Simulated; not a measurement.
# Rb2SnH12N6 — ¹⁴N nuclear quadrupole resonance

Cell: a Materials Project structure (computed, not necessarily an observed phase), atoms as given.

Space group P-3 (No. 147); a = 6.7930, c = 5.7173 Å, γ = 120.00°.

```csv
site,Wyckoff,site symmetry,x,y,z
Rb,2d,3..,0.6667,0.3333,0.7950
Sn,1a,-3..,0.0000,0.0000,0.0000
H4,6g,1,0.2654,0.4151,0.7831
H10,6g,1,0.0546,0.2550,0.6111
N,6g,1,0.0923,0.3055,0.7823
```

One atom of each set is listed.

All values are calculated (DFT, r2SCAN, plane waves and PAW, scalar-relativistic, 500 eV cutoff, Γ-centred 5×5×5 k-points, Fermi–Dirac smearing 0.02 eV), not measured.

¹⁴N: I = 1, Q = 20.44 mb (year-2017 value). Static lattice, zero field.

Task: The simulated lines lie at 1.03, 1.95, 2.99 MHz. What are |C_Q|, η and |V_zz| at N?

Result: For I = 1 the lines are ν± = (3/4)|C_Q|(1 ± η/3) and ν₀ = |C_Q|η/2. Here |C_Q| = 3.29 MHz, η = 0.63 and |V_zz| = 6.66 × 10²¹ V/m². The calculation gives V_zz negative; the lines don't show the sign. The site has 2 H at 1.03 Å, 1 Sn at 2.22 Å; also 2 Rb at 2.99–3.24 Å.

The largest force is 0.4 eV/Å, so the atoms aren't at the calculated equilibrium and relaxing them would move these values. Without spin–orbit coupling (the program notes it for Sn) the gradients can shift by some per cent, and by up to a factor of two, as the program warns.

Hardware: 1 thread of Intel Xeon Platinum 8259CL CPU @ 2.50GHz (Skylake/Cascade Lake) (x86_64; 16 cores open to the job, memory cap 2.5 GiB, no GPU), a shared host with a load of 0.4 a core. Wall time 53 s, CPU time 53 s, peak memory 1.2 GiB.
